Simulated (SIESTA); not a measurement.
## AlPt3 under changes of volume

One of the cells (14.715 Å³/atom); the others are scaled copies at fixed shape and fractional positions:

```
Pt Al
1.0
     3.88993    0.00000    0.00000
     0.00000    3.88993    0.00000
     0.00000    0.00000    3.88993
Pt Al
3 1
Direct
  0.50000 0.00000 0.50000
  0.50000 0.50000 0.00000
  0.00000 0.50000 0.50000
  0.00000 0.00000 0.00000
```

The cell comes from a database or a generator and needn't be the stable form of this composition.

```yaml
Program: SIESTA 5.4.2
Functional: PBEsol
Potentials_or_basis: PseudoDojo 0.4 standard (PBEsol files)
Basis: DZP (energy shift 0.003 Ry; two zetas on semicore shells)
Grid_cutoff: 800 Ry
Energy_shift: 0.003 Ry
k_mesh: 7 × 7 × 7
Occupations: fermi-dirac, width 0.05 eV
Spin: no spin polarisation
```

```csv
volume (Å³/atom),energy over the lowest point (meV/atom),pressure (GPa)
13.832,53.21,19.2
14.127,24.28,12.6
14.421,6.78,6.6
14.715,0.00,0.9
15.009,2.97,-3.8
15.304,?,?
15.598,32.90,-12.1
```

Task: What does the run at 15.304 Å³/atom give?

Result: Energy over the lowest point 14.12 meV/atom; pressure -8.1 GPa.

Worked out: A Birch-Murnaghan fit of order 3 (a polynomial in V^(-2/3)) to the other rows has its minimum at 14.77 Å³/atom with B0 = V·E''(V) = 253 GPa and B' = 4.4. It gives 14.09 meV/atom at 15.304 Å³/atom, against the run's 14.12, and -dE/dV = -8.3 GPa, against -8.1.

Energies are extrapolated to zero smearing.

Caveats: short orbitals over semicore shells can move pressures by several GPa; the basis of atomic orbitals isn't converged, which shifts pressures, moduli and gaps.

Timing: 7 timed runs behind this (PBEsol single point; inputs of 4 atoms) took 2 to 2.4 min of wall time each (median 2.1 min), on one thread of Intel Xeon 6975P-C (Granite Rapids). Launch command of the longest: `siesta < AlPt3.fdf > AlPt3.out 2>&1`. The hosts were shared with other jobs.
